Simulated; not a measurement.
# TaF3 (Pm-3m): reference runs

Reference runs on TaF3: the cell as given and a disturbed copy.

Everything below comes from runs of the program. Logs are shortened: lines on timing, memory, paths and dates and some standing lists are left out, and cuts for length are marked.

**1. The crystal as given**

It takes space group Pm-3m (No. 221, cubic). Conventional cell: a = 3.901 Å, b = 3.901 Å, c = 3.901 Å, α = 90.00°, β = 90.00°, γ = 90.00°. Ta (site symmetry m-3m) is surrounded by 6 F at 1.95 Å. Around F (site symmetry 4/mmm) lie 2 Ta at 1.95 Å.

**2. Single point, PBEsol**

File input.yaml:

```yaml
crystal:
  lattice:
    - [3.9012, 0.0, 0.0]
    - [0.0, 3.9012, 0.0]
    - [0.0, 0.0, 3.9012]
  atoms:
    - { symbol: Ta, position: [0.0, 0.0, 0.0] }
    - { symbol: F, position: [0.0, 0.0, 0.5] }
    - { symbol: F, position: [0.0, 0.5, 0.0] }
    - { symbol: F, position: [0.5, 0.0, 0.0] }
hamiltonian:
  xc: pbesol
  pseudopotentials: { kind: paw }
kpoints:
  mp_grid: { grid: [7, 7, 7] }
scf:
  occupations: { method: fermi_dirac, width: 0.05 }
output:
  forces: true
  stress: true
  eigenvalues: true
```

Potentials or basis: built-in PAW.

The run is started by

```console
dft run input.yaml --threads 2 --pin off --max-ram 5632MiB --backend cpu --events-out ev --progress --plain --runs-dir out
```

What it wrote:

```text
Warning: RAYON_NUM_THREADS=2 ignored (pool sized by the plan → 2); use --threads N
Engine: dft, x86_64-unknown-linux-gnu
Pseudopotentials: kind: paw
Pseudopotential: Ta, paw, valence charge 13, recommended cutoff 420 eV (normal), Ta.paw
Pseudopotential: F, paw, valence charge 7, recommended cutoff 420 eV (normal), F.paw
Functional definition: PBEsol
  exchange = pbesol_x
  correlation = pbesol_c
Crystal: 4 atoms, lattice volume = 59.374 Å³
Basis set: ecut = 420 eV, 1189 PW (Γ), exchange–correlation on 54×54×54 points (8 copies of the dense FFT grid, shifted against one another)
Bands: 21, of which v1, the nominal top of the filled ones, is band 17 counted from 1 (16 counted from 0)
Symmetry: 48 space group operations
Space group: Pm-3m (ITA 221), of the structure as read, at distance tolerance 3.9e-5 Å
k-points: 20 of 343
Non-local potential: Ta, projectors of the file, l = 0: 3, l = 1: 2, l = 2: 2, l = 3: 1
Non-local potential: F, projectors of the file, l = 0: 2, l = 1: 2, l = 2: 1
PAW form: soft (Blöchl's): semilocal exchange-correlation on the pseudo side does not see the compensation charge
PAW frozen core: Ta, regenerated for the run's functional, and the local potential with it (the file was generated under x = pbe(κ = 0.804, μ = 0.2195149727645171), c = pbe(β = 0.06672455060314922))
PAW frozen core: F, regenerated for the run's functional, and the local potential with it (the file was generated under x = pbe(κ = 0.804, μ = 0.2195149727645171), c = pbe(β = 0.06672455060314922))
PAW one-centre angular grid: Ta, 590 points (default); XC on 64 Gauss nodes
PAW one-centre angular grid: F, 110 points (default); XC on 64 Gauss nodes
Initial density: superposition of atomic densities (neutral atoms: chi_scale 0, normalization atom), corrected by the library's trained network
Initial wavefunctions: pseudopotential atomic-orbital guess
Functional: x = pbesol(κ = 0.804, μ = 0.12345679012345678), c = pbesol(β = 0.046)
SCF iter   1: F=—  HF=-12208.467397 eV  |F-HF|=—  |Δ(HF+E_count)|=         —  Δρ=1.67e-2  dr2=1.06e-1  ethr=1.77e-3  ⟨swp⟩=6.0  Hψ=2036  notcnv=0
preconditioner: auto → LDOS  [metal: Δε(μ)=0.026 eV  Ē_g=11.010 eV  σ=0.050 eV  W_gap=0.13  n_scr=18 (ndim 8)  ℏωp=21.6 eV  f_vac=0.260  D(μ)=4.30/eV (n_scr^D=56)  β→1.0]
SCF iter   2: F=—  HF=-12208.445088 eV  |F-HF|=—  |Δ(HF+E_count)|=   2.23e-2  Δρ=7.15e-3  dr2=1.84e-2  ethr=3.10e-4  ⟨swp⟩=2.0  Hψ=885  notcnv=0  defer=1
SCF iter   3: F=—  HF=-12208.441109 eV  |F-HF|=—  |Δ(HF+E_count)|=   3.98e-3  Δρ=3.32e-3  dr2=6.88e-3  ethr=5.40e-5  ⟨swp⟩=2.0  Hψ=694  notcnv=0  defer=1
SCF iter   4: F=—  HF=-12208.439639 eV  |F-HF|=—  |Δ(HF+E_count)|=   1.47e-3  Δρ=1.04e-3  dr2=1.03e-3  ethr=2.02e-5  ⟨swp⟩=2.1  Hψ=687  notcnv=0  defer=1
SCF iter   5: F=—  HF=-12208.439330 eV  |F-HF|=—  |Δ(HF+E_count)|=   3.10e-4  Δρ=1.89e-4  dr2=2.97e-5  ethr=3.03e-6  ⟨swp⟩=2.0  Hψ=686  notcnv=0  defer=1
SCF iter   6: F=—  HF=-12208.438280 eV  |F-HF|=—  |Δ(HF+E_count)|=   1.05e-3  Δρ=3.72e-5  dr2=7.33e-7  ethr=8.75e-8  ⟨swp⟩=2.0  Hψ=722  notcnv=0  defer=1
SCF iter   7: F=-12208.438280 eV  HF=-12208.438280 eV  |F-HF|=7.91e-10  |Δ(HF+E_count)|=   6.02e-8  Δρ=2.41e-6  dr2=2.67e-9  ethr=2.94e-10  ⟨swp⟩=6.5  Hψ=1998  notcnv=0
SCF 1 converged in 7 iterations: F = -12208.438280 eV  dr2 = 2.67e-9
SCF converged after 7 iterations
Free energy (F): -12208.438280 eV
Harris-Foulkes:  -12208.438280 eV  (|F-HF|=7.91e-10)
Internal energy: -12208.405680 eV  (E = F + TS)
E sigma→0 (E₀):  -12208.421980 eV
Entropy (-TS):   -0.032601 eV (-8.150 meV/atom)
Fermi energy:    10.079194 eV
--- Per-component energies (eV) ---
  E_band       = -373.994453
  E_kinetic    = 996.037505
  E_local      = -3351.503289  (includes V_loc(G=0)·N_el)
  E_nonlocal   = 241.428171
  E_hartree    = 1281.613215
  E_xc         = -452.525868
  E_vxc        = -507.535242  (∫ρ·V_xc dr)
  E_paw        = -8856.379078  (= ΣΔE_a)
  E_vpaw       = -315.650793  (= ΣTr[D̂ρ^β])
  E_aug_tail   = 0.005870  (compensation charges beyond the density's cutoff)
  E_ewald      = -2067.423180
  E_core_change = 0.340974  (= ΣΔE_core)
  E_smearing   = -0.032601  (= −TS)
  E_closure    = 0.000000  (closes the sum)
  Σ components = -12208.438280   (vs F -12208.438280, Δ=0.00e0)
--- Forces (eV/Å), atoms counted from 1 ---
  atom   1  Ta    -0.00000000    -0.00000000     0.00000000
  atom   2  F      0.00000000     0.00000000    -0.00000000
  atom   3  F      0.00000000     0.00000000     0.00000000
  atom   4  F      0.00000000    -0.00000000     0.00000000
  max |Σ_I F_I| component: 3.70e-29 eV/Å
--- Stress (GPa, compression-positive) ---
       20.599589       0.000000       0.000000
        0.000000      20.599589       0.000000
        0.000000       0.000000      20.599589
  P = ⅓ Tr σ = 20.5996 GPa (205.996 kbar)
--- Band table (eV; the first three rows and the last of 20) ---
  k-point 0: bands = ["-59.9771", "-26.8604", "-26.8604", "-26.8604", "-18.8511", "-18.5423", "-18.5423", "-0.0570", "-0.0570", "-0.0570", "0.8709", "0.8709", "0.8709", "0.9221", "0.9221", "0.9221", "8.8230", "8.8230", "8.8230", "9.6038", "12.6987"]
  k-point 1: bands = ["-59.9768", "-26.9368", "-26.8592", "-26.8592", "-18.7930", "-18.5410", "-18.3697", "-0.4389", "-0.0493", "-0.0493", "0.6141", "0.7509", "0.7509", "0.8453", "0.9089", "0.9089", "8.8394", "9.1280", "9.1280", "9.9121", "12.7234"]
  k-point 2: bands = ["-59.9762", "-27.0991", "-26.8566", "-26.8566", "-18.7530", "-18.5381", "-17.8778", "-1.5514", "-0.0231", "-0.0231", "0.3273", "0.4650", "0.4650", "0.7864", "0.9105", "0.9105", "8.8765", "9.8146", "9.8146", "10.6959", "12.7766"]
  k-point 19: bands = ["-59.9728", "-27.2081", "-27.2077", "-27.2077", "-17.4444", "-17.4273", "-17.4273", "-2.4417", "-2.4417", "-2.4020", "-1.1969", "-1.1773", "-1.1773", "1.4843", "1.4843", "1.5021", "11.6953", "11.7399", "11.7399", "13.9316", "16.4081"]
```

Run time: 0.96 s. Hardware: 2 threads of AMD EPYC 7R13 (Zen 3), shared host; peak memory 0.37 GiB.

Results:

| Item | Value |
| --- | --- |
| Free energy | -12208.4383 eV |
| Pressure | 20.6 GPa |
| Band gap on the k mesh | none (metal or under the smearing width) |

Caveat: so large a pressure means that the cell lies far from this level's equilibrium, or that cutoff or potentials fall short; the pressure holds a Pulay correction of +0.6 GPa for the finite cutoff; the PAW data sets come from PBE, with cores solved anew for the run's functional, which leaves a small shift of forces and pressure. Spin-orbit coupling is left out, which matters for the levels of Ta.

**3. Single point, PBEsol (atoms moved at random, drawn with an rms of 0.05 Å)**

File input.yaml:

```yaml
crystal:
  lattice:
    - [3.9012, 0.0, 0.0]
    - [0.0, 3.9012, 0.0]
    - [0.0, 0.0, 3.9012]
  atoms:
    - { symbol: Ta, position: [-0.0116, -0.007134, -0.001479] }
    - { symbol: F, position: [-0.001847, -0.010836, 0.506365] }
    - { symbol: F, position: [-0.003934, 0.506745, 0.009098] }
    - { symbol: F, position: [0.491415, -0.015171, 0.00771] }
hamiltonian:
  xc: pbesol
  pseudopotentials: { kind: paw }
kpoints:
  mp_grid: { grid: [7, 7, 7] }
scf:
  occupations: { method: fermi_dirac, width: 0.05 }
output:
  forces: true
  stress: true
  eigenvalues: true
```

Potentials or basis: built-in PAW.

The run is started by

```console
dft run input.yaml --threads 2 --pin off --max-ram 5632MiB --backend cpu --events-out ev --progress --plain --runs-dir out
```

It took 7.7 s on 2 threads of AMD EPYC 7R13 (Zen 3), shared host; peak memory 0.52 GiB.

It converged, with:

```yaml
Free_energy: -12208.3586 eV
Pressure: 21.1 GPa
Largest_force: 2.202 eV/Å
Band_gap_on_the_k_mesh: none (metal or under the smearing width)
```

Forces on the atoms (eV/Å):
```
Ta   0.599  1.702  1.263
F   -0.121  0.068 -1.026
F   -0.097 -1.887 -0.124
F   -0.381  0.117 -0.113
```

Stress tensor (GPa, compression positive):
```
20.68 -0.06 -0.20
-0.06 21.72 -0.13
-0.20 -0.13 20.98
```

Levels at points of the mesh, in eV from the Fermi level:
```
           k point  band 15  band 16  band 17  band 18  band 19  band 20
(0.00, 0.00, 0.00)    -9.17    -9.16    -1.24    -1.23    -1.22    -0.50
```

Caveat: the pressure holds a Pulay correction of +0.6 GPa for the finite cutoff; the PAW data sets come from PBE, with cores solved anew for the run's functional, which leaves a small shift of forces and pressure.
